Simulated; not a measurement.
# VSe (P6_3/mmc): energies of spin spirals, part 2 of 2

Does VSe (P6_3/mmc) lower its energy by twisting its moments into a spiral?

DFT PBE, scalar-relativistic, plane waves, PAW.

**7. Flat spin spiral, q = 0.5 K**

Contents of input.yaml:

```yaml
crystal:
  lattice:
    - [3.5819995005, 1.0e-10, 0.0]
    - [-1.7909997503, 3.1021025637, 0.0]
    - [0.0, 0.0, 5.992001335]
  atoms:
    - { symbol: V, position: [0.0, 0.0, 0.0], spin: 1.95, spin_axis: [1.0, 0.0, 0.0] }
    - { symbol: V, position: [0.0, 0.0, 0.5], spin: 1.95, spin_axis: [1.0, 0.0, 0.0] }
    - { symbol: Se, position: [0.3333333333, 0.6666666667, 0.25] }
    - { symbol: Se, position: [0.6666666667, 0.3333333333, 0.75] }
basis:
  ecutwfc: 420
  ecutrho_ratio: 4
kpoints:
  mp_grid: { grid: [12, 12, 6] }
hamiltonian:
  xc: pbe
scf:
  occupations: { method: gaussian, width: 0.05 }
output:
  forces: true
  stress: false
  eigenvalues: true
  populations: true
magnetization:
  noncollinear: true
  spin_orbit: false
  spin_spiral: { q: [0.16666667, 0.16666667, 0.0] }
```

The run is started by

```sh
$ dft run input.yaml --threads 4 --pin off --max-ram 9216MiB --backend cpu --events-out ev --progress --plain --runs-dir out
```

Output, cut to the lines that bear on the results:

```text
Warning: RAYON_NUM_THREADS=4 ignored (pool sized by the plan → 4); use --threads N
[...]
Pseudopotentials: kind: paw
Pseudopotential: V, paw, valence charge 13, recommended cutoff 420 eV (normal), V.paw
Pseudopotential: Se, paw, valence charge 16, recommended cutoff 420 eV (normal), Se.paw
Functional definition: PBE
[...]
Crystal: 4 atoms, lattice volume = 66.581 Å³
Basis set: ecut = 420 eV, 1287 PW (Γ), exchange–correlation on 50×50×90 points (8 copies of the dense FFT grid, shifted against one another)
Bands: 70, of which v1, the nominal top of the filled ones, is band 58 counted from 1 (57 counted from 0)
Symmetry: 4 space group operations
k-points: 172 of 864
Spin spiral: q = (0.16666667, 0.16666667, 0) of the reciprocal vectors; moments are told in the frame that turns with it, a site's in that at the site
[...]
Starting moments: Σ|m| = 3.9 μB on 2 of 4 sites
[...]
Absolute magnetization: 4.2130 μB (∫|m|, with the PAW one-centre terms)
  site 0: m = (+1.7267, +0.0000, +0.0000) μB, |m| = 1.7267 μB  (R = 1.05 Å)
  site 1: m = (+1.7267, +0.0000, +0.0000) μB, |m| = 1.7267 μB  (R = 1.05 Å)
  site 2: m = (-0.0192, -0.0000, +0.0000) μB, |m| = 0.0192 μB  (R = 1.05 Å)
  site 3: m = (-0.0192, -0.0000, +0.0000) μB, |m| = 0.0192 μB  (R = 1.05 Å)
Free energy (F): -16764.976756 eV
[...]
E sigma→0 (E₀):  -16764.975169 eV
Entropy (-TS):   -0.003174 eV (-0.793 meV/atom)
Fermi energy:    14.759816 eV
[...]
--- Forces (eV/Å), atoms counted from 1 ---
  atom   1  V     -0.00000000    -0.00000000     0.00000000
  atom   2  V     -0.00000000    -0.00000000    -0.00000000
  atom   3  Se    -0.05707248     0.03295081    -0.00000000
  atom   4  Se     0.05707248    -0.03295081     0.00000000
[...]
--- Band table (eV; the first three rows and the last of 172) ---
[...]
--- Löwdin populations: 4 sites ---
  site symbol       q [e]
     0      V     12.4882
     1      V     12.4882
     2     Se     16.3536
     3     Se     16.3536
  spilling = 0.005454 (of n_electrons = 58.000000)
```

It took 2.1 min on 4 threads of Arm Neoverse V2, shared host; peak memory 1.5 GiB.

In short: no gap, moments in the atoms' spheres V 1.73 μB.

**8. Flat spin spiral, q = 0.5 A**

input.yaml, as its differences from that of step 7:

```diff
@@ -27,2 +27,2 @@
   spin_orbit: false
-  spin_spiral: { q: [0.16666667, 0.16666667, 0.0] }
+  spin_spiral: { q: [0.0, 0.0, 0.25] }
```

The run is started by

```sh
$ dft run input.yaml --threads 4 --pin off --max-ram 9216MiB --backend cpu --events-out ev --progress --plain --runs-dir out
```

Output, cut to the lines that bear on the results:

```text
Warning: RAYON_NUM_THREADS=4 ignored (pool sized by the plan → 4); use --threads N
[...]
Pseudopotentials: kind: paw
Pseudopotential: V, paw, valence charge 13, recommended cutoff 420 eV (normal), V.paw
Pseudopotential: Se, paw, valence charge 16, recommended cutoff 420 eV (normal), Se.paw
Functional definition: PBE
[...]
Crystal: 4 atoms, lattice volume = 66.581 Å³
Basis set: ecut = 420 eV, 1287 PW (Γ), exchange–correlation on 50×50×90 points (8 copies of the dense FFT grid, shifted against one another)
Bands: 70, of which v1, the nominal top of the filled ones, is band 58 counted from 1 (57 counted from 0)
Symmetry: 12 space group operations
k-points: 76 of 864
Spin spiral: q = (0, 0, 0.25) of the reciprocal vectors; moments are told in the frame that turns with it, a site's in that at the site
[...]
Starting moments: Σ|m| = 3.9 μB on 2 of 4 sites
[...]
Absolute magnetization: 4.3489 μB (∫|m|, with the PAW one-centre terms)
  site 0: m = (+1.7785, +0.0000, +0.0000) μB, |m| = 1.7785 μB  (R = 1.05 Å)
  site 1: m = (+1.7785, +0.0000, +0.0000) μB, |m| = 1.7785 μB  (R = 1.05 Å)
  site 2: m = (-0.0284, -0.0000, +0.0000) μB, |m| = 0.0284 μB  (R = 1.05 Å)
  site 3: m = (-0.0284, -0.0000, +0.0000) μB, |m| = 0.0284 μB  (R = 1.05 Å)
Free energy (F): -16764.840276 eV
[...]
E sigma→0 (E₀):  -16764.838414 eV
Entropy (-TS):   -0.003726 eV (-0.931 meV/atom)
Fermi energy:    14.773006 eV
[...]
--- Forces (eV/Å), atoms counted from 1 ---
  atom   1  V      0.00000000     0.00000000    -0.00000000
  atom   2  V      0.00000000    -0.00000000    -0.00000000
  atom   3  Se    -0.00000000     0.00000000    -0.00000000
  atom   4  Se     0.00000000    -0.00000000    -0.00000000
[...]
--- Band table (eV; the first three rows and the last of 76) ---
[...]
--- Löwdin populations: 4 sites ---
  site symbol       q [e]
     0      V     12.4807
     1      V     12.4807
     2     Se     16.3634
     3     Se     16.3634
  spilling = 0.005376 (of n_electrons = 58.000000)
```

Run time: 65 s. Hardware: 4 threads of Arm Neoverse V2, shared host; peak memory 1 GiB.

This gives: metallic, moments in the atoms' spheres V 1.78 μB.

**9. Flat spin spiral, q = 0.25 M**

input.yaml, as its differences from that of step 8:

```diff
@@ -27,2 +27,2 @@
   spin_orbit: false
-  spin_spiral: { q: [0.0, 0.0, 0.25] }
+  spin_spiral: { q: [0.125, 0.0, 0.0] }
```

The run is started by

```sh
$ dft run input.yaml --threads 4 --pin off --max-ram 9216MiB --backend cpu --events-out ev --progress --plain --runs-dir out
```

Output, cut to the lines that bear on the results:

```text
Warning: RAYON_NUM_THREADS=4 ignored (pool sized by the plan → 4); use --threads N
[...]
Pseudopotentials: kind: paw
Pseudopotential: V, paw, valence charge 13, recommended cutoff 420 eV (normal), V.paw
Pseudopotential: Se, paw, valence charge 16, recommended cutoff 420 eV (normal), Se.paw
Functional definition: PBE
[...]
Crystal: 4 atoms, lattice volume = 66.581 Å³
Basis set: ecut = 420 eV, 1287 PW (Γ), exchange–correlation on 50×50×90 points (8 copies of the dense FFT grid, shifted against one another)
Bands: 70, of which v1, the nominal top of the filled ones, is band 58 counted from 1 (57 counted from 0)
Symmetry: 4 space group operations
k-points: 172 of 864
Spin spiral: q = (0.125, 0, 0) of the reciprocal vectors; moments are told in the frame that turns with it, a site's in that at the site
[...]
Starting moments: Σ|m| = 3.9 μB on 2 of 4 sites
[...]
Absolute magnetization: 4.2361 μB (∫|m|, with the PAW one-centre terms)
  site 0: m = (+1.7330, -0.0000, +0.0000) μB, |m| = 1.7330 μB  (R = 1.05 Å)
  site 1: m = (+1.7330, -0.0000, +0.0000) μB, |m| = 1.7330 μB  (R = 1.05 Å)
  site 2: m = (-0.0274, -0.0003, +0.0000) μB, |m| = 0.0274 μB  (R = 1.05 Å)
  site 3: m = (-0.0274, +0.0003, +0.0000) μB, |m| = 0.0274 μB  (R = 1.05 Å)
Free energy (F): -16764.884914 eV
[...]
E sigma→0 (E₀):  -16764.883460 eV
Entropy (-TS):   -0.002908 eV (-0.727 meV/atom)
Fermi energy:    14.737813 eV
[...]
--- Forces (eV/Å), atoms counted from 1 ---
  atom   1  V     -0.00000000    -0.00000000    -0.00000004
  atom   2  V     -0.00000000    -0.00000000     0.00000004
  atom   3  Se    -0.00997550    -0.00575936     0.00000000
  atom   4  Se     0.00997550     0.00575936    -0.00000000
[...]
--- Band table (eV; the first three rows and the last of 172) ---
[...]
--- Löwdin populations: 4 sites ---
  site symbol       q [e]
     0      V     12.4851
     1      V     12.4851
     2     Se     16.3572
     3     Se     16.3572
  spilling = 0.005436 (of n_electrons = 58.000000)
```

It took 2.1 min on 4 threads of Arm Neoverse V2, shared host; peak memory 1.5 GiB.

Read off: metallic, moments in the atoms' spheres V 1.73 μB.

**10. Flat spin spiral, q = 0.75 M**

input.yaml, as its differences from that of step 9:

```diff
@@ -27,2 +27,2 @@
   spin_orbit: false
-  spin_spiral: { q: [0.125, 0.0, 0.0] }
+  spin_spiral: { q: [0.375, 0.0, 0.0] }
```

The run is started by

```sh
$ dft run input.yaml --threads 4 --pin off --max-ram 9216MiB --backend cpu --events-out ev --progress --plain --runs-dir out
```

Output, cut to the lines that bear on the results:

```text
Warning: RAYON_NUM_THREADS=4 ignored (pool sized by the plan → 4); use --threads N
[...]
Pseudopotentials: kind: paw
Pseudopotential: V, paw, valence charge 13, recommended cutoff 420 eV (normal), V.paw
Pseudopotential: Se, paw, valence charge 16, recommended cutoff 420 eV (normal), Se.paw
Functional definition: PBE
[...]
Crystal: 4 atoms, lattice volume = 66.581 Å³
Basis set: ecut = 420 eV, 1287 PW (Γ), exchange–correlation on 50×50×90 points (8 copies of the dense FFT grid, shifted against one another)
Bands: 70, of which v1, the nominal top of the filled ones, is band 58 counted from 1 (57 counted from 0)
Symmetry: 4 space group operations
k-points: 172 of 864
Spin spiral: q = (0.375, 0, 0) of the reciprocal vectors; moments are told in the frame that turns with it, a site's in that at the site
[...]
Starting moments: Σ|m| = 3.9 μB on 2 of 4 sites
[...]
Absolute magnetization: 4.2513 μB (∫|m|, with the PAW one-centre terms)
  site 0: m = (+1.7464, -0.0000, +0.0000) μB, |m| = 1.7464 μB  (R = 1.05 Å)
  site 1: m = (+1.7464, -0.0000, +0.0000) μB, |m| = 1.7464 μB  (R = 1.05 Å)
  site 2: m = (-0.0123, -0.0017, +0.0000) μB, |m| = 0.0124 μB  (R = 1.05 Å)
  site 3: m = (-0.0123, +0.0017, +0.0000) μB, |m| = 0.0124 μB  (R = 1.05 Å)
Free energy (F): -16765.003006 eV
[...]
E sigma→0 (E₀):  -16765.000677 eV
Entropy (-TS):   -0.004659 eV (-1.165 meV/atom)
Fermi energy:    14.786790 eV
[...]
--- Forces (eV/Å), atoms counted from 1 ---
  atom   1  V     -0.00000001    -0.00000000    -0.00000216
  atom   2  V     -0.00000001    -0.00000000     0.00000216
  atom   3  Se    -0.08730715    -0.05040681    -0.00000000
  atom   4  Se     0.08730714     0.05040680     0.00000000
[...]
--- Band table (eV; the first three rows and the last of 172) ---
[...]
--- Löwdin populations: 4 sites ---
  site symbol       q [e]
     0      V     12.4869
     1      V     12.4869
     2     Se     16.3554
     3     Se     16.3554
  spilling = 0.005437 (of n_electrons = 58.000000)
```

It took 2.3 min on 4 threads of Arm Neoverse V2, shared host; peak memory 1.6 GiB.

Read off: no gap, moments in the atoms' spheres V 1.75 μB.

**11. All runs side by side**

The summary covers parts 1 to 2.

Energies count from the first row and have the smearing extrapolated to zero.

| wave vector | energy (meV/cell) | largest spin moment (μB) | gap on the mesh (eV) | time |
| --- | --- | --- | --- | --- |
| Γ | 0.0 | 1.77 | under the smearing | 57 s |
| M | -172.6 | 1.78 | under the smearing | 1.9 min |
| K | -233.8 | 1.79 | under the smearing | 1.9 min |
| A | 22.8 | 1.78 | under the smearing | 56 s |
| 0.5 of the way to M | -99.1 | 1.73 | under the smearing | 2.3 min |
| 0.5 of the way to K | -125.7 | 1.73 | under the smearing | 2.1 min |
| 0.5 of the way to A | 11.1 | 1.78 | under the smearing | 65 s |
| 0.25 of the way to M | -34.0 | 1.73 | under the smearing | 2.1 min |
| 0.75 of the way to M | -151.2 | 1.75 | under the smearing | 2.3 min |

The lowest is «K», 61.2 meV/cell under the next and 256.6 under the highest. A spiral or antiferromagnetic wave lies under the ferromagnet. Each run may end in a state that isn't the lowest of its kind.
